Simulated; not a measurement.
CaB6-type GdB₆

**What was measured.** A cell as deposited of cubic GdB6 (space group Pm-3m), temperature not stated, from the Crystallography Open Database (1952), has a = 4.112 Å and 9.93 Å³/atom.

Method: PBE, scalar-relativistic; collinear spin; PAW, 420 eV, Γ-centred 8×8×8 mesh, 0.05 eV Gaussian smearing. The datasets are the program's generated set soft_2.

```
Gd B
1.0
     4.11311    0.00000    0.00000
     0.00000    4.11311    0.00000
     0.00000    0.00000    4.11311
Gd B
1 6
Direct
  0.00000 0.00000 0.00000
  0.19918 0.50000 0.50000
  0.80082 0.50000 0.50000
  0.50000 0.50000 0.19918
  0.50000 0.50000 0.80082
  0.50000 0.19918 0.50000
  0.50000 0.80082 0.50000
```

The start was a prototype's sites filled with these elements; the Crystallography Open Database holds the compound in this structure.

Magnetic state: ferromagnetic, site spin moments Gd 6.76 μB.

The geometry was relaxed with PBE and stays fixed; the gap of the first row includes a band path, the others are on their meshes. A negative pressure means that the level wants a smaller cell.

```tsv
level	k-mesh	gap (eV)	P (GPa)	largest spin moment (μB)	f electrons (Löwdin)	rough cost (core-min)
PBE	8×8×8	metal	0.0	6.76	7.28	–
PBE with spin–orbit coupling, moments started along [001]	8×8×8	metal	0.0	6.42	7.28	1.6
LDA	8×8×8	metal	-7.7	6.74	7.30	–
```

(1) And under PBEsol (8×8×8): gap, the largest spin moment, pressure?

(2) What do the gap, the largest spin moment and the pressure become under r²SCAN (8×8×8, 500 eV)?

Answers:

(1) Gap zero (metallic), pressure -3.2 GPa, largest spin moment 6.76 μB.

(2) Gap zero (metallic), pressure -1.8 GPa, largest spin moment 6.94 μB; cost roughly 15 core-seconds.

**Why the levels differ.**

To first order a pressure P at this geometry moves the equilibrium volume by ΔV/V ≈ P/B0, with B0 = 168 GPa from PBE's equation of state: r²SCAN −1.76/168.0 = −1.0 %, about 9.8 Å³/atom; PBEsol −3.18/168.0 = −1.9 %, about 9.8 Å³/atom; LDA −7.69/168.0 = −4.6 %, about 9.5 Å³/atom (from 9.94). These are estimates, not relaxations.

The database's cell has 9.93 Å³/atom; among these estimates PBE comes closest.

The pressures rise from LDA over PBEsol to PBE. The gradient terms favour an uneven density and so weaken the binding; PBEsol's are smaller than PBE's, and LDA has none.

**Against experiment.** PBE gives 4.113 Å and 9.94 Å³/atom, +0.1 % in volume (+0.0 % in length) from the database's cell. Agreement this close is partly luck: the calculation is for a static lattice, the crystal has zero-point motion and thermal expansion, roughly 0.7 to 1.9 % in volume at 300 K (room temperature assumed) by Grüneisen's rule, γ·3k_BT/(B0·V0) with γ of 1 to 2.5.

Site moments are integrated over atomic spheres, and over Gaussian weights of 0.5 Å with spin–orbit coupling, which catches less, so rows with and without it don't compare exactly; the coupling itself also lowers spin moments.

Without a U the 4f levels of Gd lie too near the Fermi level, so their share of the states there, and what hangs on it, is overstated. The run wasn't fully tested for a lower electronic state. No antiparallel order was tried.

Levels after the first row that show no cost went on from its state.

Pressures are a third of the stress tensor's trace; costs are rough, on shared cores (Intel(R) Xeon(R) 6975P-C (Granite Rapids)).

GdB₆ comes out metallic at every level, with a large local moment on Gd, as expected for trivalent Gd with a half-filled 4f shell. Each B₆ unit needs two electrons from the metal to fill its bonding states; the third enters a conduction band of mainly Gd 5d and boron character. The Löwdin count of 7.28 probably reflects hybridisation and overlap with boron functions rather than a move towards divalent Gd.

The relaxed coordinates make the B–B links between octahedra shorter than the edges within them, the usual contrast between two-centre bonds and electron-deficient multicentre bonding. This covalent network largely sets the cell size, so the functional can change the pressure while barely touching the moment, as from LDA to PBE. The larger r²SCAN moment suggests a somewhat more localised 4f shell.

GdB₆ is known to order antiferromagnetically at low temperature, so the ferromagnetic state supports the local-moment picture but not a ferromagnetic ground state.
